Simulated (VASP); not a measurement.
Wanted: the native input for a VASP 6.6.1 run.

* Task: relaxation of cell and atoms
* Functional: PBE
* Dispersion: D3(BJ)
* Potentials or basis: VASP PAW PBE potentials, release 64 (Si, O)
* Cutoff: 600 eV
* k mesh: 6 × 6 × 5
* Occupations: gaussian, width 0.03 eV
* Spin: no spin polarisation
* Further INCAR settings: ALGO = Normal; EDIFF = 1e-06; IBRION = 2; EDIFFG = -0.01; NSW = 90; ISIF = 3

The structure of SiO2 (Quartz) lies in POSCAR:

```
SiO2
1.0
    4.9158000000      0.0000000000      0.0000000000
   -2.4579000000      4.2572076799      0.0000000000
    0.0000000000      0.0000000000      5.4091000000
Si O
3 6
Direct
    0.5303000000      0.0000000000      0.3333333333
    0.0000000000      0.5303000000      0.6666666667
    0.4697000000      0.4697000000      0.0000000000
    0.1462000000      0.4142000000      0.8810000000
    0.5858000000      0.7320000000      0.2143333333
    0.2680000000      0.8538000000      0.5476666667
    0.4142000000      0.1462000000      0.1190000000
    0.7320000000      0.5858000000      0.7856666667
    0.8538000000      0.2680000000      0.4523333333
```

One way to write it, as run:

INCAR

```
SYSTEM = SiO2
PREC     = Accurate       ! precision mode
ENCUT    = 600            ! plane-wave cutoff, eV
EDIFF    = 1E-6           ! SCF threshold, eV
ISMEAR   = 0              ! smearing method
SIGMA    = 0.03           ! smearing width, eV
LREAL    = .FALSE.        ! projectors in reciprocal space
LASPH    = .TRUE.         ! aspherical terms in the spheres
NELM     = 80             ! most SCF steps
ALGO     = Normal         ! electronic algorithm
ISIF     = 3              ! what is computed and relaxed
LWAVE    = .FALSE.        ! write WAVECAR
LCHARG   = .FALSE.        ! write CHGCAR
GGA      = PE             ! functional
IVDW     = 12             ! dispersion correction
IBRION   = 2              ! ionic algorithm
NSW      = 90             ! ionic steps
EDIFFG   = -0.01          ! ionic threshold
KPAR     = 4
```

KPOINTS

```
regular mesh
0
G
  6 6 5
  0 0 0
```

Potentials or basis: VASP PAW PBE potentials, release 64 (Si, O).

Command:

```console
$ cat potpaw_PBE.64/Si/POTCAR potpaw_PBE.64/O/POTCAR > POTCAR
$ mpirun -np 4 vasp_std > vasp.out
```

Results of the run:

The energy gained by relaxing is 6.2 meV/atom, the ionic steps are 24 and the pressure after relaxing is 0.0 GPa. The largest force after relaxing is 0.009 eV/Å. The band gap on the k mesh is 5.85 eV, indirect (least direct gap 6.12 eV). The dispersion energy per atom is -0.143 eV.

Caveat: an odd mesh through Γ misses points on the zone boundary, where band edges often lie.

It took 5.8 min on 4 MPI ranks on Intel(R) Xeon(R) Platinum 8259CL CPU @ 2.50GHz (Skylake/Cascade Lake), on a shared host, peak memory 0.33 GiB a rank.
